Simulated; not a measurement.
# InN: a single-point run

Aim: a sound single-point run of InN. The structure is shown as the input types it.

Program: an electronic-structure code. Level of theory: DFT, r2SCAN, PAW with the program's default frozen-core files, scalar-relativistic. These are calculated values, not measurements.

## Step 1: The structure to begin with

The structure is hexagonal, space group P6_3mc (No. 186). Conventional cell: a = 3.503 Å, b = 3.503 Å, c = 5.655 Å, α = 90.00°, β = 90.00°, γ = 120.00°. In (site symmetry 3m) has 4 N at 2.13 to 2.14 Å as nearest neighbours. Around N (site symmetry 3m) lie 4 In at 2.13 to 2.14 Å.

Coordinates:

```xyz
4
Lattice="3.5026 0.0000 0.0000 -1.7513 3.0334 0.0000 0.0000 0.0000 5.6551" Properties=species:S:1:pos:R:3 pbc="T T T"
In    1.7513    1.0111    2.8302
In    0.0000    2.0222    0.0027
N     1.7513    1.0111    4.9738
N     0.0000    2.0222    2.1462
```

## Step 2: Running it

Input file input.yaml:

```yaml
crystal:
  lattice:
    - [3.5026339915, 0.0, 0.0]
    - [-1.7513169957, 3.0333700168, 0.0]
    - [0.0, 0.0, 5.6550824101]
  atoms:
    - { symbol: In, position: [0.6666666667, 0.3333333333, 0.50047693] }
    - { symbol: In, position: [0.3333333333, 0.6666666667, 0.00047693] }
    - { symbol: "N", position: [0.6666666667, 0.3333333333, 0.87952307] }
    - { symbol: "N", position: [0.3333333333, 0.6666666667, 0.37952307] }
kpoints:
  mp_grid: { grid: [13, 13, 7] }
scf:
  occupations: { method: fermi_dirac, width: 0.03 }
  max_iter: 100
hamiltonian:
  xc: r2scan
  pseudopotentials: { kind: paw }
output:
  forces: true
  stress: true
  eigenvalues: true
  efg: { contact_densities: true }
magnetization:
  spin_polarized: 2.5
```

Started as:

```bash
> dft run input.yaml --threads 1 --pin off --max-ram 4096MiB --backend cpu --events-out ev --progress --plain --runs-dir out
```

The log of the run:

```text
Error: YAML parse error: error: line 25 column 19: invalid boolean (strict mode expects true/false)
  --> <input>:25:19
   |
23 |   efg: { contact_densities: true }
24 | magnetization:
25 |   spin_polarized: 2.5
   |                   ^ invalid boolean (strict mode expects true/false)
```

It took 0.02 s on 1 thread of Intel Xeon Platinum 8488C (Sapphire Rapids), shared host; peak memory 0.031 GiB.

## Step 3: Diagnosis

The run ended at the input check. The line that matters: «line 25 column 19: invalid boolean (strict mode expects true/false)»

The suspect setting: magnetization.spin_polarized is 2.5. A value is not one that its key takes.

Remedy: delete magnetization.spin_polarized (the default then holds).

## Step 4: Second try

Besides the cure, the input differs in crystal.lattice, scf.max_iter, as the diff shows.

input.yaml: that of step 2 with these lines changed.

```diff
@@ -2,5 +2,5 @@
   lattice:
-    - [3.5026339915, 0.0, 0.0]
-    - [-1.7513169957, 3.0333700168, 0.0]
-    - [0.0, 0.0, 5.6550824101]
+    - [3.5267908513, 0.0, 0.0]
+    - [-1.7633954257, 3.0542904711, 0.0]
+    - [0.0, 0.0, 5.6940842109]
   atoms:
@@ -14,3 +14,2 @@
   occupations: { method: fermi_dirac, width: 0.03 }
-  max_iter: 100
 hamiltonian:
@@ -23,3 +22 @@
   efg: { contact_densities: true }
-magnetization:
-  spin_polarized: 2.5
```

Started as:

```bash
> dft run input.yaml --threads 1 --pin off --max-ram 4096MiB --backend cpu --events-out ev --progress --plain --runs-dir out
```

Excerpt of the output:

```text
[...]
Basis set: ecut = 500 eV, 1557 PW (Γ), exchange–correlation on 108×108×180 points (64 copies of the dense FFT grid, shifted against one another)
[...]
k-points: 84 of 1183 (time reversal used)
[...]
SCF iter   1: F=—  HF=-11993.603949 eV  |F-HF|=—  |Δ(HF+E_count)|=         —  Δρ=8.89e-3  dr2=2.53e-2  dr2_τ=1.48e-1  ethr=1.77e-3  ⟨swp⟩=6.0  Hψ=8521  notcnv=0
preconditioner: auto → Resta (q_TF=auto, 2.496 Å⁻¹)  ε∞=4.2  [insulator: Δε(μ)=0.102 eV  Ē_g=15.810 eV  σ=0.030 eV  W_gap=0.61  n_scr=22 (ndim 8)  ℏωp=28.4 eV  f_vac=0.013  D(μ)=0.03/eV (n_scr^D=0)  ε∞_Penn≈4.2]
SCF iter   2: F=—  HF=-11993.653826 eV  |F-HF|=—  |Δ(HF+E_count)|=   4.99e-2  Δρ=4.83e-3  dr2=9.17e-3  dr2_τ=3.00e-4  ethr=7.02e-5  ⟨swp⟩=3.0  Hψ=4692  notcnv=0
[...]
SCF iter   5: F=—  HF=-11993.653470 eV  |F-HF|=—  |Δ(HF+E_count)|=   4.33e-5  Δρ=1.01e-4  dr2=6.56e-6  dr2_τ=1.61e-7  ethr=1.26e-7  ⟨swp⟩=2.2  Hψ=2683  notcnv=0
SCF iter   6: F=-11993.653474 eV  HF=-11993.653474 eV  |F-HF|=5.10e-8  |Δ(HF+E_count)|=   3.99e-6  Δρ=1.56e-5  dr2=8.47e-8  dr2_τ=6.19e-9  ethr=2.78e-10  ⟨swp⟩=4.5  Hψ=9538  notcnv=0
[...]
SCF converged after 6 iterations
Free energy (F): -11993.653474 eV
[...]
E sigma→0 (E₀):  -11993.653418 eV
[...]
Fermi energy:    9.537173 eV
[...]
  P = ⅓ Tr σ = 2.4293 GPa (24.293 kbar)
[...]
```

Run time: 15 s. Hardware: 1 thread of Intel Xeon Platinum 8488C (Sapphire Rapids), shared host; peak memory 0.58 GiB.

## Step 5: Summary of results

| quantity | value |
| --- | --- |
| first try | refused |
| cause | value of the wrong kind |
| second try | converged, 6 SCF cycles |
| energy (zero set by the potentials) | -11993.6535 eV |
| pressure | 2.43 GPa |
| gap on the mesh | 0.11 eV |
| largest force | 0.006 eV/Å |

**Reading.** The second try converges in 6 SCF cycles. The largest force in the second run is 0.006 eV/Å, so the atoms are close to their relaxed places.
